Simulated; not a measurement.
# Pd: the effect of functional

Crystal: Pd.

```xyz
1
Lattice="-1.5827 1.5827 1.5827 1.5827 -1.5827 1.5827 1.5827 1.5827 -1.5827" Properties=species:S:1:pos:R:3 pbc="T T T"
Pd    0.0000    0.0000    0.0000
```

This isn't the form of Pd at room conditions, which is fcc.

The cell isn't the ideal one: volume scaled by 1.02.

Alike in all runs:

- Program: an electronic-structure code
- Task: single point
- Potentials or basis: all-electron LAPW, scalar-relativistic
- Cutoff: 269 eV (chosen from the basis error)
- Basis error allowed: 0.001 eV/atom
- k mesh: 12 × 12 × 12
- Occupations: fermi-dirac, width 0.05 eV
- Spin: no spin polarisation

**Question.** One run gave: pressure -12.7 GPa. Which functional did it use?
A. PBEsol
B. r2SCAN
C. LDA

**Answer.** A.

```csv
functional,pressure (GPa)
LDA,-17.8
PBEsol,-12.7
r2SCAN,-8.3
```

Wall times: LDA single point, 6.5 s; PBEsol single point, 6.8 s; r2SCAN single point, 8.1 s. They ran on one thread of AMD EPYC 7R43 (Zen 3). Each time covers all that its run computed. The hosts were shared with other jobs. The program was a development build.
